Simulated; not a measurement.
## Point defect: Mg vacancy in MgO

Theory: DFT PBE, scalar-relativistic, plane waves, PAW. (420 eV cutoff, 2×2×2 k-mesh, shifted by half a step, Gaussian smearing of 0.01 eV, collinear spin)

Host crystal, relaxed:

```
Mg O
1.0
     0.00000    2.12679    2.12679
     2.12679    0.00000    2.12679
     2.12679    2.12679    0.00000
Mg O
1 1
Direct
  0.00000 0.00000 0.00000
  0.50000 0.50000 0.50000
```

Supercell of 32 atoms, rows in host cell vectors: 1 -3 1; 1 1 1; -3 1 1. Atoms relax at the host's cell, keeping the symmetry that the supercell leaves at the site. The cell is small, so energies carry finite-size errors of tenths of an eV. The host's Kohn–Sham gap is 4.46 eV. Atoms are taken from and returned to the elements' standard states. Charged cells are corrected for image charges with the computed static dielectric tensor (mean 11.2) and aligned with the host's potential at far atoms (alignment terms reach 0.82 eV; the program doubts the alignment in some charges, where it is up to 0.82 eV). No band-filling term is added, and the Fermi level counts from the host's valence band top.

Starting moments were lost in some runs.

Defect: Mg vacancy set at (0.000, 0.000, 0.000) of the host cell. Before relaxation its nearest neighbours are 6 O at 2.13 Å.

```tsv
charge	E_f at the valence band top (eV)	over the neutral state (eV)	moment (μB)	largest move (Å)	atoms near the site
0	8.27	0.00	2.00	0.11	6 O at 2.23 Å
-1	8.40	0.13	1.00	0.11	6 O at 2.24 Å
-2	8.85	0.58	0.00	0.12	6 O at 2.25 Å
```

Among the charges computed the stable one is 0 at the valence band top, changing to -1 at 0.13 eV, changing to -2 at 0.45 eV. In charge -1 the cell has partly filled bands: a level of the defect may be part filled, the carrier may sit in the host's bands, or levels may cross between the k points, so transitions that involve it are doubtful. Without the alignment that the program doubts, the level (0/-1) would lie at -0.46 eV, outside the gap, so these runs don't decide whether the defect changes charge there.

Run times: 6 of the runs behind this (inputs of 2 to 32 atoms) took 2.4 to 39 s of wall time each (median 28 s), on 1 to 4 threads of Arm Neoverse V1 (where recorded). For example: PBE single point (32 atoms), 2.4 s on 4 threads; PBE relaxation (3 runs, 31 atoms), 26 to 34 s each on 4 threads. The times give a sense of scale, and aren't a controlled comparison. Some machines were shared, so the times are rough. The program was a development build.
